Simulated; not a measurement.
Gradients around a point defect in CdSe with Te replacing Se

Defect: Te replacing Se, neutral cell, 32 atoms; a supercell of CdSe (wurtzite type, P6_3mc) built from a structure deposited in the COD (the entry's cell lengths or inner coordinates differ somewhat from later room-temperature determinations), with all atoms left at the host's positions.

```cif
data_Cd16TeSe15
_symmetry_space_group_name_H-M 'P3m1'
_symmetry_Int_Tables_number 156
_cell_length_a 8.6000
_cell_length_b 8.6000
_cell_length_c 14.0400
_cell_angle_alpha 90.000
_cell_angle_beta 90.000
_cell_angle_gamma 120.000
loop_
_atom_site_label
_atom_site_type_symbol
_atom_site_symmetry_multiplicity
_atom_site_Wyckoff_symbol
_atom_site_fract_x
_atom_site_fract_y
_atom_site_fract_z
Cd1 Cd 1 a 0.0000 0.0000 0.0000
Cd2 Cd 1 a 0.0000 0.0000 0.5000
Cd3 Cd 3 d 0.0000 0.5000 0.0000
Cd4 Cd 3 d 0.0000 0.5000 0.5000
Cd9 Cd 3 d 0.1667 0.8333 0.2500
Cd10 Cd 3 d 0.1667 0.8333 0.7500
Cd15 Cd 1 c 0.6667 0.3333 0.2500
Cd16 Cd 1 c 0.6667 0.3333 0.7500
Te Te 1 a 0.0000 0.0000 0.1925
Se18 Se 1 a 0.0000 0.0000 0.6925
Se19 Se 3 d 0.0000 0.5000 0.1925
Se20 Se 3 d 0.0000 0.5000 0.6925
Se25 Se 3 d 0.1667 0.8333 0.4425
Se26 Se 3 d 0.1667 0.8333 0.9425
Se31 Se 1 c 0.6667 0.3333 0.4425
Se32 Se 1 c 0.6667 0.3333 0.9425
```

One atom of each set is listed.

Method: Kohn–Sham DFT, PBE, plane waves and PAW, scalar-relativistic, 420 eV cutoff, Γ-centred 3×3×2 k-points, Fermi–Dirac smearing 0.01 eV.

V_zz is the principal component of the electric field gradient with the largest magnitude, and η = (V_xx − V_yy)/V_zz.

The last gradient column comes from a run on the pure host: its own cell of 4 atoms at the same lattice, PBE, 9×9×5 k-points, atoms as given. Small differences can come from the two k-meshes. The host run has forces up to 0.3 eV/Å, so its positions are off equilibrium and its gradients hang on them. Its pressure is 3 GPa.

(1) List the sites by distance from the defect with their parameters.

Answers

(1) The run is not spin-polarised.

```
site  atoms alike  distance (Å)  V_zz (10²¹ V/m²)     η  V_zz (η) in the pure host
  Te            1          0.00             -0.93  0.00            Se -1.62 (0.00)
 Cd9            3          2.61              4.24  0.87                3.00 (0.00)
 Cd1            1          2.70              0.27  0.00                3.00 (0.00)
Se25            3          4.30             -1.76  0.07               -1.62 (0.00)
Se26            3          4.30             -1.83  0.15               -1.62 (0.00)
Se19            3          4.30              1.32  0.59               -1.62 (0.00)
 Cd2            1          4.32              2.99  0.00                3.00 (0.00)
Cd15            1          5.03              2.99  0.00                3.00 (0.00)
 Cd3            3          5.08              3.06  0.01                3.00 (0.00)
Cd16            1          7.95              3.08  0.00                3.00 (0.00)
Se20            3          8.23             -1.49  0.01               -1.62 (0.00)
```

The nearest sites are listed, then the nearest (where missing) and the farthest of each element: 11 of 16 sites, with |V_zz| up to 3.02 on the others.

Against the pure host, among the host's own atoms, the gradient tensor moves most on Cd1 at 2.70 Å, by 2.73 along its most changed direction (V_zz from 3.00 to 0.27); on Se20, the farthest listed (8.23 Å), it moves by 0.13. On Se19 the largest value lies along another axis than in the host, so the two V_zz can't be compared directly.

The impurity has 4 Cd at 2.61–2.70 Å.

The defect repeats with the cell of 32 atoms, so it feels its images. Se19, Cd15, Cd3, Cd16 and Se20 lie about as near to a second image as to the first, so V_zz and η there (zeros too) aren't those beside a lone defect. Without spin–orbit coupling the gradients at and beside Te can be off by some per cent, at some sites by more. With a gap of 0.7 eV on this mesh, small gradients can still move by 0.1 × 10²¹ V/m² or more as the k-mesh gets denser. The neighbours have not yet relaxed around the defect (largest force 1.2 eV/Å), and relaxing can change the values around it severalfold. Where η is near 1 the sign of V_zz means little.

Timing: of two timed runs behind this (inputs of 4 to 32 atoms), the shorter needed 41 s of wall time and the longer 2 min, on 1 to 4 threads of Arm Neoverse N1 or Arm Neoverse V1. Launch command of the longer: `dft run input.yaml --threads 4 --pin off --max-ram 8192MiB --backend cpu --events-out ev --progress --plain --runs-dir out`. The machines were shared, so the times are rough. The program was a development build.
